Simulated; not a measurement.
## Lattice vibrations of InGa₂N₃ at Γ

Theory: DFT PBE, scalar-relativistic, plane waves, PAW. Plane waves to 420 eV; Γ-centred k mesh 6×6×6; fixed occupations. No spin polarisation. Phonons by linear response, acoustic sum rule imposed.

Equilibrium structure at this level:
```
CELL_PARAMETERS angstrom
5.01024 -2.89018 0.00000
5.01024 2.89018 0.00000
0.00000 0.00000 5.39859
ATOMIC_POSITIONS crystal
In 0.32539 0.67461 0.98985
In 0.67461 0.32539 0.48985
Ga 0.00702 0.33380 0.99259
Ga 0.66620 0.99298 0.99259
Ga 0.99298 0.66620 0.49259
Ga 0.33380 0.00702 0.49259
N 0.02635 0.33371 0.35903
N 0.66629 0.97365 0.35903
N 0.97365 0.66629 0.85903
N 0.33371 0.02635 0.85903
N 0.30781 0.69219 0.39492
N 0.69219 0.30781 0.89492
```

The run warned that the force constants aren't converged on this k mesh, so the frequencies and all that is formed from them are rough.

Optical modes at Γ; i marks an imaginary frequency:
```tsv
frequency (cm⁻¹)	degeneracy	IR intensity of the level ((D/Å)²/amu)
109	1	0.00
113	1	0.00
147	1	0.01
154	1	0.58
171	1	0.36
182	1	0.00
190	1	0.17
196	1	0.00
203	1	0.00
206	1	0.13
240	1	0.03
249	1	0.00
254	1	0.00
257	1	0.03
292	1	0.00
454	1	72.03
485	1	53.10
488	1	79.34
491	1	11.19
491	1	0.00
504	1	26.24
524	1	0.64
537	1	0.20
549	1	11.69
563	1	4.47
573	1	0.00
578	1	6.00
583	1	0.00
614	1	0.12
619	1	0.24
620	1	0.00
621	1	3.15
629	1	0.06
```

All 33 optical modes at Γ are real: no displacement of atoms at fixed cell lowers the energy to second order. Strains and modes at other wave vectors aren't tested by this run.

Whether InGa2N3 exists in this form wasn't checked.

Cost: 1 run of about 76 core-minutes, on Intel Xeon Processor @ 2.70GHz (shared hosts).